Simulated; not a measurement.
Superlattices of relaxed bulk Pb (Fm-3m, 30.03 Å³/atom, gap on the mesh 0.00 eV) and Tl in the same structure; m/n counts planes of the exchanged element, first for Pb. Cell and atoms are relaxed, and the formation energy counts from both relaxed end members.

The calculation used DFT PBEsol, scalar-relativistic, plane waves, PAW.

Plane waves to 420 eV, a k mesh through Γ of 10×8×6 on the computed 4-atom cell and Gaussian smearing (0.10 eV); no spin polarisation.

Start (3/1 along [110]):

```xyz
4
Lattice="3.4721 0.0000 0.0000 0.0000 4.9103 0.0000 0.0000 0.0000 6.9443" Properties=species:S:1:pos:R:3 pbc="T T T"
Pb    0.0000    0.0000    0.0000
Pb    1.7361    2.4552    1.7361
Pb    0.0000    0.0000    3.4721
Tl    1.7361    2.4552    5.2082
```

**Question.** Relax it.

**Answer.** The free energy falls by 1 meV/atom.

| Item | Value |
| --- | --- |
| formation energy (meV/atom) | -3.2 |
| volume (Å³/atom) | 29.65 |
| gap on the mesh (eV) | 0 |

Relaxed structure:
```
CELL_PARAMETERS angstrom
3.40030 0.00000 0.00000
0.00000 5.07556 0.00000
0.00000 0.00000 6.87303
ATOMIC_POSITIONS crystal
Pb 0.00000 0.00000 0.99929
Pb 0.50000 0.50000 0.25000
Pb 0.00000 0.00000 0.50071
Tl 0.50000 0.50000 0.75000
```

Spin-orbit coupling is left out, which matters for the bands of heavy elements.

Small energy differences in metals hang on the k mesh (about 10 mJ/m² or 1 to 2 meV/atom on the mesh of the relaxation).

Time: 2.7 min on 2 threads of Arm Neoverse V1, with other jobs on the host, peak memory 0.65 GiB.